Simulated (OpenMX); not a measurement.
SiO2 in OpenMX: the effect of volume scale

The system is SiO2.

```
Si O
1.0
     3.80973    2.19955    2.50739
    -3.80973    2.19955    2.50739
     0.00000   -4.39909    2.50739
Si O
3 6
Direct
  0.28433 0.50000 0.71567
  0.50000 0.71567 0.28433
  0.71567 0.28433 0.50000
  0.33352 0.66648 0.00000
  0.66648 0.00000 0.33352
  0.00000 0.33352 0.66648
  0.69051 0.50000 0.30949
  0.50000 0.30949 0.69051
  0.30949 0.69051 0.50000
```

The cell comes from a database or a generator and needn't be the stable form of this composition.

Alike in all runs:

```yaml
Program: OpenMX 3.8.5
Task: single point
Functional: PBE
Potentials_or_basis: OpenMX 2013 PBE set, Si7.0-s2p2d1, O6.0-s2p2d1, grid cutoff 400 Ry
k_mesh: 5 × 5 × 5
Occupations: fermi-dirac, width 0.05 eV
Spin: no spin polarisation
```

```csv
volume scale,gap on the mesh (eV),pressure (GPa),largest force (eV/Å)
0.88,7.07,35.1,3.28
0.92,?,?,?
0.96,6.62,15.0,1.66
1,6.34,7.5,1.03
1.04,6.03,1.4,0.59
1.08,5.68,-3.6,0.68
```

Task: What does the run with volume scale 0.92 give?

Result: gap on the mesh 6.87 eV; pressure 24.0 GPa; largest force 2.41 eV/Å.

Worked out: A parabola through the other rows of the gap on the mesh, of slope -5.63 eV per unit of volume scale there, gives 6.86 eV, against the run's 6.87. A parabola through the other rows of the pressure, of slope -249 GPa per unit of volume scale there, gives 24.4 GPa, against the run's 24.0. A parabola through the other rows of the largest force, of slope -21.7 eV/Å per unit of volume scale there, gives 2.33 eV/Å, against the run's 2.41.

Caveats: an odd mesh through Γ misses points on the zone boundary, where band edges often lie; the basis of atomic orbitals isn't converged, which shifts pressures, moduli and gaps; forces of over 1 eV/Å show positions far from the minimum, so gaps and moduli don't describe the material at rest (some runs).

Run times: 6 timed runs behind this (PBE single point; inputs of 9 atoms) took 2.4 to 2.7 min of wall time each (median 2.5 min), on one thread of Arm Neoverse V2. Launch command: `openmx SiO2.dat -nt 1 > SiO2.std`. The hosts were shared, so the times are rough.
